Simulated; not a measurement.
# Cu2O (Cuprite) (Pn-3m): a series of runs

The runs below take Cu2O (Cuprite) through single point, equation of state, with r2SCAN+D4.

Everything below comes from runs of the program. Logs are shortened: lines on timing, memory, paths and dates and some standing lists are left out, and cuts for length are marked.

**What was measured.**

From “Phonons, Nature of Bonding and Their Relation to Anomalous Thermal Expansion Behavior of M2O (M=Au, Ag, Cu)”, 2013, arxiv:1311.4701, for a bulk crystal of Cu2O: bulk modulus 112 GPa.

The results are compared with them further down.

## 1. The structure

It takes space group Pn-3m (No. 224, cubic). The conventional cell has a = 4.260 Å, b = 4.260 Å, c = 4.260 Å, α = 90.00°, β = 90.00°, γ = 90.00°. Around Cu (site symmetry -3m) lie 2 O at 1.84 Å. O (site symmetry -43m) is surrounded by 4 Cu at 1.84 Å.

## 2. Single point, r2SCAN+D4, 12.11 Å³/atom (volume scaled by 0.94)

Input file input.yaml:

```yaml
crystal:
  lattice:
    - [4.1730368231, 0.0, 0.0]
    - [0.0, 4.1730368231, 0.0]
    - [0.0, 0.0, 4.1730368231]
  atoms:
    - { symbol: Cu, position: [0.75, 0.25, 0.75] }
    - { symbol: Cu, position: [0.75, 0.75, 0.25] }
    - { symbol: Cu, position: [0.25, 0.75, 0.75] }
    - { symbol: Cu, position: [0.25, 0.25, 0.25] }
    - { symbol: O, position: [0.5, 0.5, 0.5] }
    - { symbol: O, position: [0.0, 0.0, 0.0] }
hamiltonian:
  xc: r2scan
  pseudopotentials: { kind: paw }
  dispersion: d4
kpoints:
  mp_grid: { grid: [6, 6, 6] }
scf:
  occupations: { method: fermi_dirac, width: 0.05 }
output:
  forces: true
  stress: true
  eigenvalues: true
```

Potentials or basis: built-in PAW.

On the command line:

```sh
$ dft run input.yaml --threads 2 --pin off --max-ram 5120MiB --backend cpu --events-out ev --progress --plain --runs-dir out
```

Output:

```text
Warning: RAYON_NUM_THREADS=2 ignored (pool sized by the plan → 2); use --threads N
Engine: dft, x86_64-unknown-linux-gnu
Pseudopotentials: kind: paw
Pseudopotential: Cu, paw, valence charge 19, recommended cutoff 500 eV (meta_gga), Cu.paw
Pseudopotential: O, paw, valence charge 6, recommended cutoff 500 eV (meta_gga), O.paw
Functional definition: r2SCAN
  parameter k0 = 0.174
  parameter k1 = 0.065
  parameter a1 = 4.9479
  exchange = r2scan_x(k0 = k0, k1 = k1, a1 = a1)
  correlation = r2scan_c
Crystal: 6 atoms, lattice volume = 72.670 Å³
Basis set: ecut = 500 eV, 1839 PW (Γ), exchange–correlation on 128×128×128 points (64 copies of the dense FFT grid, shifted against one another)
Bands: 53, of which v1, the nominal top of the filled ones, is band 44 counted from 1 (43 counted from 0)
Symmetry: 48 space group operations
Space group: Pn-3m (ITA 224), of the structure as read, at distance tolerance 4.2e-5 Å
k-points: 20 of 216
Non-local potential: Cu, projectors of the file, l = 0: 3, l = 1: 2, l = 2: 3, l = 3: 1
Non-local potential: O, projectors of the file, l = 0: 2, l = 1: 2, l = 2: 1
PAW form: soft (Blöchl's): semilocal exchange-correlation on the pseudo side does not see the compensation charge
PAW frozen core: Cu, regenerated for the run's functional (the file was generated under x = pbe(κ = 0.804, μ = 0.2195149727645171), c = pbe(β = 0.06672455060314922))
PAW frozen core: O, regenerated for the run's functional (the file was generated under x = pbe(κ = 0.804, μ = 0.2195149727645171), c = pbe(β = 0.06672455060314922))
PAW one-centre angular grid: Cu, 590 points (default); XC on 160 Gauss nodes
PAW one-centre angular grid: O, 302 points (default); XC on 160 Gauss nodes
Initial density: superposition of atomic densities (neutral atoms: chi_scale 0, normalization atom), corrected by the library's trained network
Initial wavefunctions: pseudopotential atomic-orbital guess
Functional: x = r2scan, c = r2scan; τ floored in thin density (d = 2e-4 eV/Å³)
SCF iter   1: F=—  HF=-27660.584714 eV  |F-HF|=—  |Δ(HF+E_count)|=         —  Δρ=3.54e-2  dr2=5.33e-1  dr2_τ=1.32e-1  ethr=1.77e-3  ⟨swp⟩=6.1  Hψ=3822  notcnv=0  defer=3
preconditioner: auto → Resta (q_TF=auto, 2.817 Å⁻¹)  ε∞=9.4  [insulator: Δε(μ)=0.901 eV  Ē_g=11.234 eV  σ=0.050 eV  W_gap=1.00  n_scr=26 (ndim 8)  ℏωp=32.6 eV  f_vac=0.012  D(μ)=0.00/eV (n_scr^D=0)  ε∞_Penn≈9.4]
SCF iter   2: F=—  HF=-27660.587912 eV  |F-HF|=—  |Δ(HF+E_count)|=   3.20e-3  Δρ=1.72e-2  dr2=1.04e-1  dr2_τ=6.10e-3  ethr=6.06e-4  ⟨swp⟩=2.2  Hψ=1752  notcnv=0  defer=57
SCF iter   3: F=—  HF=-27660.540992 eV  |F-HF|=—  |Δ(HF+E_count)|=   4.69e-2  Δρ=7.72e-3  dr2=3.16e-2  dr2_τ=6.05e-4  ethr=1.18e-4  ⟨swp⟩=2.2  Hψ=1796  notcnv=0  defer=37
automatic band count: iteration 3 solves 52 bands in place of 53: the levels show a gap, and the empty bands left out lie too high to hold charge; the band table lists the bands solved (type scf.n_extra_bands for more)
SCF iter   4: F=—  HF=-27660.534691 eV  |F-HF|=—  |Δ(HF+E_count)|=   6.30e-3  Δρ=1.35e-3  dr2=1.06e-3  dr2_τ=5.33e-5  ethr=3.59e-5  ⟨swp⟩=1.1  Hψ=1205  notcnv=0  defer=39
SCF iter   5: F=—  HF=-27660.535327 eV  |F-HF|=—  |Δ(HF+E_count)|=   6.35e-4  Δρ=7.72e-4  dr2=1.69e-4  dr2_τ=1.41e-5  ethr=1.21e-6  ⟨swp⟩=2.1  Hψ=1486  notcnv=0  defer=39
SCF iter   6: F=—  HF=-27660.535393 eV  |F-HF|=—  |Δ(HF+E_count)|=   6.67e-5  Δρ=1.28e-4  dr2=7.88e-6  dr2_τ=4.58e-7  ethr=1.92e-7  ⟨swp⟩=2.0  Hψ=1417  notcnv=0  defer=39
SCF iter   7: F=—  HF=-27660.535423 eV  |F-HF|=—  |Δ(HF+E_count)|=   3.00e-5  Δρ=4.30e-5  dr2=1.38e-6  dr2_τ=2.07e-8  ethr=8.95e-9  ⟨swp⟩=2.5  Hψ=1802  notcnv=0  defer=39
SCF iter   8: F=—  HF=-27660.535424 eV  |F-HF|=—  |Δ(HF+E_count)|=   1.30e-7  Δρ=1.48e-5  dr2=1.43e-7  dr2_τ=1.03e-8  ethr=1.56e-9  ⟨swp⟩=2.0  Hψ=1550  notcnv=0  defer=39
SCF iter   9: F=-27660.535424 eV  HF=-27660.535424 eV  |F-HF|=4.26e-10  |Δ(HF+E_count)|=   2.54e-8  Δρ=1.84e-6  dr2=1.56e-9  dr2_τ=2.65e-10  ethr=1.14e-10  ⟨swp⟩=8.1  Hψ=3547  notcnv=0
SCF 1 converged in 9 iterations: F = -27660.535424 eV  dr2 = 1.56e-9
SCF converged after 9 iterations
Free energy (F): -27660.535424 eV
Harris-Foulkes:  -27660.535424 eV  (|F-HF|=4.26e-10)
Internal energy: -27660.535421 eV  (E = F + TS)
E sigma→0 (E₀):  -27660.535422 eV
Entropy (-TS):   -0.000003 eV (-0.000 meV/atom)
Fermi energy:    12.426422 eV
--- Per-component energies (eV) ---
  E_band       = -1866.421773
  E_kinetic    = 1550.963031
  E_local      = -19356.242365  (includes V_loc(G=0)·N_el)
  E_nonlocal   = 1696.709770
  E_hartree    = 8477.725110
  E_xc         = -476.579614
  E_vxc        = -700.473275  (∫ρ·V_xc dr)
  E_paw        = -7045.519006  (= ΣΔE_a)
  E_vpaw       = -2060.646129  (= ΣTr[D̂ρ^β])
  E_aug_tail   = 0.002474  (compensation charges beyond the density's cutoff)
  E_vtau       = 47.814208  (kinetic-family band-sum trace: ∫τ·v_τ [+ j·A + Jᵃ·Aᵃ] dr)
  E_ewald      = -12505.546007
  E_disp       = -0.780500  (pairwise vdW)
  E_core_change = -1.268314  (= ΣΔE_core)
  E_smearing   = -0.000003  (= −TS)
  E_closure    = 0.000000  (closes the sum)
  Σ components = -27660.535424   (vs F -27660.535424, Δ=0.00e0)
--- Forces (eV/Å), atoms counted from 1 ---
  atom   1  Cu     0.00000000    -0.00000000     0.00000000
  atom   2  Cu     0.00000000    -0.00000000     0.00000000
  atom   3  Cu     0.00000000    -0.00000000    -0.00000000
  atom   4  Cu     0.00000000    -0.00000000     0.00000000
  atom   5  O      0.00000000     0.00000000     0.00000000
  atom   6  O     -0.00000000    -0.00000000     0.00000000
  max |Σ_I F_I| component: 9.25e-18 eV/Å
--- Stress (GPa, compression-positive) ---
        5.997817      -0.000000       0.000000
       -0.000000       5.997817       0.000000
        0.000000       0.000000       5.997817
  P = ⅓ Tr σ = 5.9978 GPa (59.978 kbar)
--- Band table (eV; the first three rows and the last of 20) ---
  k-point 0: bands = ["-104.1678", "-104.1656", "-104.1656", "-104.1656", "-60.1720", "-60.1523", "-60.1523", "-60.1523", "-59.9501", "-59.9501", "-59.9400", "-59.9400", "-59.9400", "-59.9354", "-59.9354", "-59.9354", "-9.9740", "-9.1278", "3.8622", "3.8622", "3.8622", "6.5020", "6.5020", "6.5020", "6.6240", "8.4860", "8.4860", "8.6792", "8.6792", "8.6792", "9.5955", "9.5955", "9.7567", "9.7567", "9.7567", "9.8686", "9.8686", "9.8686", "10.1215", "10.1215", "10.1215", "11.9195", "11.9195", "11.9195", "12.8411", "13.1742", "13.1742", "20.7434", "20.7434", "20.7434", "21.8270", "21.8270"]
  k-point 1: bands = ["-104.1676", "-104.1658", "-104.1656", "-104.1656", "-60.1707", "-60.1537", "-60.1523", "-60.1523", "-59.9494", "-59.9491", "-59.9407", "-59.9398", "-59.9398", "-59.9364", "-59.9357", "-59.9357", "-9.9172", "-9.1839", "3.9433", "3.9749", "3.9749", "5.9225", "6.2182", "6.2182", "7.0556", "8.5410", "8.6654", "8.6842", "8.8819", "8.8819", "9.5827", "9.6174", "9.6946", "9.7703", "9.7887", "9.7887", "9.9481", "9.9481", "9.9698", "10.0915", "10.0915", "10.9420", "11.8461", "11.8461", "13.0870", "13.6458", "14.2264", "20.1967", "20.4149", "20.5833", "20.5833", "21.2303"]
  k-point 2: bands = ["-104.1672", "-104.1661", "-104.1656", "-104.1656", "-60.1671", "-60.1573", "-60.1523", "-60.1523", "-59.9476", "-59.9465", "-59.9425", "-59.9393", "-59.9393", "-59.9391", "-59.9363", "-59.9363", "-9.7617", "-9.3380", "4.1937", "4.2806", "4.2806", "5.2261", "5.6533", "5.6533", "7.5577", "8.6034", "8.7094", "8.9786", "9.2194", "9.2194", "9.3878", "9.5015", "9.5572", "9.6778", "9.7254", "9.7254", "9.8532", "9.9465", "10.0119", "10.0119", "10.2871", "10.2871", "11.6514", "11.6514", "13.7548", "14.8104", "15.0047", "18.3125", "20.2676", "20.2676", "20.3058", "20.4405"]
  k-point 19: bands = ["-104.1663", "-104.1661", "-104.1661", "-104.1661", "-60.1727", "-60.1522", "-60.1522", "-60.1522", "-59.9491", "-59.9491", "-59.9491", "-59.9360", "-59.9360", "-59.9358", "-59.9358", "-59.9358", "-9.7816", "-9.2137", "3.9861", "3.9861", "3.9861", "5.5577", "5.5577", "5.5577", "8.3137", "8.3137", "8.3137", "9.0279", "9.0279", "9.2997", "9.2997", "9.2997", "9.7084", "9.7084", "9.7084", "9.8840", "9.8840", "9.8840", "10.0634", "10.0634", "10.9441", "11.2673", "11.2673", "11.2673", "14.5332", "14.5332", "14.5332", "17.3898", "17.3898", "17.3898", "19.6617", "20.8083"]
```

Run time: 3.1 s. Hardware: 2 threads of Intel Xeon Platinum 8559C (Emerald Rapids), shared host; peak memory 0.66 GiB.

What came out:

```
Free energy            : -27660.5354 eV
Pressure               : 6.0 GPa
Band gap on the k mesh : 0.92 eV, direct
```

Caveat: the PAW data sets come from PBE, with cores solved anew for the run's functional, which leaves a small shift of forces and pressure.

## 3. Single point, r2SCAN+D4, 12.37 Å³/atom (volume scaled by 0.96)

input.yaml: that of step 2 with these lines changed.

```diff
@@ -2,5 +2,5 @@
   lattice:
-    - [4.1730368231, 0.0, 0.0]
-    - [0.0, 4.1730368231, 0.0]
-    - [0.0, 0.0, 4.1730368231]
+    - [4.2024253747, 0.0, 0.0]
+    - [0.0, 4.2024253747, 0.0]
+    - [0.0, 0.0, 4.2024253747]
   atoms:
```

Potentials or basis: built-in PAW.

On the command line:

```sh
$ dft run input.yaml --threads 2 --pin off --max-ram 5120MiB --backend cpu --events-out ev --progress --plain --runs-dir out
```

Run time: 3.1 s. Hardware: 2 threads of Intel Xeon Platinum 8559C (Emerald Rapids), shared host; peak memory 0.66 GiB.

Results (log left out):

| Quantity | Value |
| --- | --- |
| Free energy | -27660.5776 eV |
| Pressure | 2.8 GPa |
| Band gap on the k mesh | 0.87 eV, direct |

Caveat: the PAW data sets come from PBE, with cores solved anew for the run's functional, which leaves a small shift of forces and pressure.

## 4. Single point, r2SCAN+D4, 12.63 Å³/atom (volume scaled by 0.98)

input.yaml: that of step 3 with these lines changed.

```diff
@@ -2,5 +2,5 @@
   lattice:
-    - [4.2024253747, 0.0, 0.0]
-    - [0.0, 4.2024253747, 0.0]
-    - [0.0, 0.0, 4.2024253747]
+    - [4.2314085345, 0.0, 0.0]
+    - [0.0, 4.2314085345, 0.0]
+    - [0.0, 0.0, 4.2314085345]
   atoms:
```

On the command line:

```sh
$ dft run input.yaml --threads 2 --pin off --max-ram 5120MiB --backend cpu --events-out ev --progress --plain --runs-dir out
```

Wall time 3.2 s (2 threads of Intel Xeon Platinum 8559C (Emerald Rapids), shared host); peak memory 0.64 GiB.

Results (log left out):

- Free energy: -27660.5908 eV
- Pressure: 0.0 GPa
- Band gap on the k mesh: 0.82 eV, direct

Caveat: the PAW data sets come from PBE, with cores solved anew for the run's functional, which leaves a small shift of forces and pressure.

## 5. Single point, r2SCAN+D4, 12.88 Å³/atom

input.yaml: that of step 4 with these lines changed.

```diff
@@ -2,5 +2,5 @@
   lattice:
-    - [4.2314085345, 0.0, 0.0]
-    - [0.0, 4.2314085345, 0.0]
-    - [0.0, 0.0, 4.2314085345]
+    - [4.26, 0.0, 0.0]
+    - [0.0, 4.26, 0.0]
+    - [0.0, 0.0, 4.26]
   atoms:
```

On the command line:

```sh
$ dft run input.yaml --threads 2 --pin off --max-ram 5120MiB --backend cpu --events-out ev --progress --plain --runs-dir out
```

It took 3.2 s on 2 threads of Intel Xeon Platinum 8559C (Emerald Rapids), shared host; peak memory 0.65 GiB.

Results (log left out):

```yaml
Free_energy: -27660.5779 eV
Pressure: -2.6 GPa
Band_gap_on_the_k_mesh: 0.77 eV, direct
```

Caveat: the PAW data sets come from PBE, with cores solved anew for the run's functional, which leaves a small shift of forces and pressure.

## 6. Single point, r2SCAN+D4, 13.14 Å³/atom (volume scaled by 1.02)

input.yaml: that of step 5 with these lines changed.

```diff
@@ -2,5 +2,5 @@
   lattice:
-    - [4.26, 0.0, 0.0]
-    - [0.0, 4.26, 0.0]
-    - [0.0, 0.0, 4.26]
+    - [4.2882127427, 0.0, 0.0]
+    - [0.0, 4.2882127427, 0.0]
+    - [0.0, 0.0, 4.2882127427]
   atoms:
```

Potentials or basis: built-in PAW.

On the command line:

```sh
$ dft run input.yaml --threads 2 --pin off --max-ram 5120MiB --backend cpu --events-out ev --progress --plain --runs-dir out
```

Run time: 3.2 s. Hardware: 2 threads of Intel Xeon Platinum 8559C (Emerald Rapids), shared host; peak memory 0.64 GiB.

It converged, with:

| Property | Result |
| --- | --- |
| Free energy | -27660.5420 eV |
| Pressure | -4.8 GPa |
| Band gap on the k mesh | 0.73 eV, direct |

Caveat: the PAW data sets come from PBE, with cores solved anew for the run's functional, which leaves a small shift of forces and pressure.

## 7. Single point, r2SCAN+D4, 13.40 Å³/atom (volume scaled by 1.04)

input.yaml: that of step 6 with these lines changed.

```diff
@@ -2,5 +2,5 @@
   lattice:
-    - [4.2882127427, 0.0, 0.0]
-    - [0.0, 4.2882127427, 0.0]
-    - [0.0, 0.0, 4.2882127427]
+    - [4.3160590603, 0.0, 0.0]
+    - [0.0, 4.3160590603, 0.0]
+    - [0.0, 0.0, 4.3160590603]
   atoms:
```

On the command line:

```sh
$ dft run input.yaml --threads 2 --pin off --max-ram 5120MiB --backend cpu --events-out ev --progress --plain --runs-dir out
```

It took 3.4 s on 2 threads of Intel Xeon Platinum 8559C (Emerald Rapids), shared host; peak memory 0.65 GiB.

It converged, with:

* Free energy: -27660.4857 eV
* Pressure: -6.8 GPa
* Band gap on the k mesh: 0.68 eV, direct

Caveat: the PAW data sets come from PBE, with cores solved anew for the run's functional, which leaves a small shift of forces and pressure.

## 8. Single point, r2SCAN+D4, 13.66 Å³/atom (volume scaled by 1.06)

input.yaml: that of step 7 with these lines changed.

```diff
@@ -2,5 +2,5 @@
   lattice:
-    - [4.3160590603, 0.0, 0.0]
-    - [0.0, 4.3160590603, 0.0]
-    - [0.0, 0.0, 4.3160590603]
+    - [4.3435506235, 0.0, 0.0]
+    - [0.0, 4.3435506235, 0.0]
+    - [0.0, 0.0, 4.3435506235]
   atoms:
```

On the command line:

```sh
$ dft run input.yaml --threads 2 --pin off --max-ram 5120MiB --backend cpu --events-out ev --progress --plain --runs-dir out
```

It took 3.2 s on 2 threads of Intel Xeon Platinum 8559C (Emerald Rapids), shared host; peak memory 0.66 GiB.

It converged, with:

- Free energy: -27660.4109 eV
- Pressure: -8.6 GPa
- Band gap on the k mesh: 0.65 eV, direct

Caveat: the PAW data sets come from PBE, with cores solved anew for the run's functional, which leaves a small shift of forces and pressure.

## 9. Equation of state, r2SCAN+D4

Potentials or basis: built-in PAW.

This step only gathers the single runs of the series.

Results:

```
Equilibrium volume                      : 12.62 Å³/atom
Bulk modulus                            : 132 GPa
Pressure derivative of the bulk modulus : 4.7
```

Energy against volume, from the lowest point:
| volume (Å³/atom) | energy (meV/atom) |
| --- | --- |
| 12.112 | 9.23 |
| 12.369 | 2.21 |
| 12.627 | 0.00 |
| 12.885 | 2.15 |
| 13.142 | 8.13 |
| 13.400 | 17.52 |
| 13.658 | 29.98 |

Caveat: the PAW data sets were made with another functional, which shifts forces and pressure a little; the run has no spin polarisation.

## 10. Comparison with measurements

Step 9. A measured bulk modulus of Cu2O is 112 GPa (quoted in “Phonons, Nature of Bonding and Their Relation to Anomalous Thermal Expansion Behavior of M2O (M=Au, Ag, Cu)”, 2013, arxiv:1311.4701); the calculated 132 GPa misses it by +17.5 %. The fit is for a static lattice scaled at fixed shape and fixed fractional positions.
